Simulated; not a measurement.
## NbRh3: frozen-core PAW against all-electron methods

```xyz
4
Lattice="3.8570 0.0000 0.0000 0.0000 3.8570 0.0000 0.0000 0.0000 3.8184" Properties=species:S:1:pos:R:3 pbc="T T T"
Nb    0.0000    0.0000    0.0000
Rh    0.0000    1.9285    1.9092
Rh    1.9285    0.0000    1.9092
Rh    1.9285    1.9285    0.0000
```

Atoms are numbered in the order listed.

The geometry is COD entry 1539040, unchecked; take it as a test cell. The listed cell was then made from it by scaling, straining or moving an atom.

All numbers are computed: DFT, LDA, PAW with the program's default frozen-core files, scalar-relativistic; DFT, LDA, all-electron PAW with datasets made for the crystal, scalar-relativistic; DFT, LDA, all-electron LAPW, scalar-relativistic.

For PAW: a Γ-centred 9×9×9 k mesh, Fermi–Dirac smearing of 0.05 eV, cutoff 420 eV, no spin polarisation; the PAW files were made with PBE, and the program remakes their frozen cores for this functional. The crystal-made all-electron datasets (AE datasets) take a cutoff of 280 eV at this cell. LAPW targets a basis error of 0.5 meV/atom. The runs share mesh, smearing and spin set-up. Plane-wave (PAW) pressures include the program's estimate of the Pulay term.

Stress and pressure are positive in compression.

No spin–orbit coupling: at heavy atoms the gradients can be off by tens of per cent for that reason.

In a metal, gradients converge slowly with the k mesh: the values move by tens of per cent from one mesh to another, at times in sign, so only the comparison on one mesh counts.

| quantity | PAW | AE datasets | LAPW |
| --- | --- | --- | --- |
| pressure (GPa) | -5.35 | -5.30 | -5.31 |
| stress xx (GPa) | -6.20 | -6.15 | -6.15 |
| stress zz (GPa) | -3.66 | -3.61 | -3.61 |
| largest principal field gradient Vzz at Rh2 (10²¹ V/m²) | -2.62 | -2.64 | – |
| largest principal field gradient Vzz at Rh4 (10²¹ V/m²) | -2.66 | -2.67 | – |

PAW's pressure differs from the LAPW value by -0.05 GPa.

Cost: 3 timed runs behind this (inputs of 4 atoms) took 7.5 s to 2.2 min of wall time each, on one thread of Arm Neoverse V2. Launch command: `dft run input.yaml --threads 1 --pin off --max-ram 4096MiB --backend cpu --events-out ev --progress --plain --runs-dir out`. The hosts were shared, and the program was a development build.
